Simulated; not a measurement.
Input of a run:

File input.yaml:

```yaml
crystal:
  lattice:
    - [3.9156008045, 0.0, 0.0]
    - [-1.9578004022, 3.3910097678, 0.0]
    - [0.0, 0.0, 2.760496]
  atoms:
    - { symbol: As, position: [0.0, 0.0, 0.5] }
    - { symbol: Co, position: [0.3333333333, 0.6666666667, 0.5], spin: 2.0 }
    - { symbol: Co, position: [0.6666666667, 0.3333333333, 0.0], spin: 2.0 }
hamiltonian:
  xc: revpbe
  pseudopotentials: { kind: paw }
magnetization:
  spin_polarized: true
kpoints:
  mp_grid: { grid: [8, 8, 10] }
scf:
  occupations: { method: fermi_dirac, width: 0.05 }
output:
  forces: true
  stress: true
  eigenvalues: true
relax:
  f_tol: 0.01
  max_steps: 40
  cell: { stress_tol: 0.05 }
```

Potentials or basis: built-in PAW.

Launch:

```console
$ dft run input.yaml --threads 2 --pin off --max-ram 5632MiB --backend cpu --events-out ev --progress --plain --runs-dir out
```

Problem. What does it give for the band gap on the k mesh?

Solution. None (metal or under the smearing width).

Problem. Predict the site moments.

Solution. As -0.02; Co +0.69, +1.10 μB.

Problem. Predict the absolute moment.

Solution. 1.94 μB per cell.

Problem. What does it give for the relaxed cell?

Solution. a = 3.940 Å, b = 3.940 Å, c = 2.770 Å, α = 90.00°, β = 90.00°, γ = 120.00°.

The path:
| step | energy change (eV) | largest force (eV/Å) | volume (Å³) |
| --- | --- | --- | --- |
| 1 | 0.0000 | 0.0000 | 36.65 |
| 2 | -0.0041 | 0.0000 | 37.05 |
| 3 | -0.0048 | 0.0000 | 37.24 |
| 4 | -0.0048 | 0.0000 | 37.24 |
| 5 | -0.0052 | 0.0000 | 37.24 |

Caveat: the plane-wave basis is chosen anew once the cell has moved, so the energies of steps on either side of that aren't comparable; the PAW data sets come from PBE, with cores solved anew for the run's functional, which leaves a small shift of forces and pressure.

Cost: the revPBE cell relaxation behind this (3 atoms in its input) took 52 s of wall time on 2 threads of Arm Neoverse V2, with a peak memory of 0.45 GiB. The host was shared with other jobs. The program was a development build.
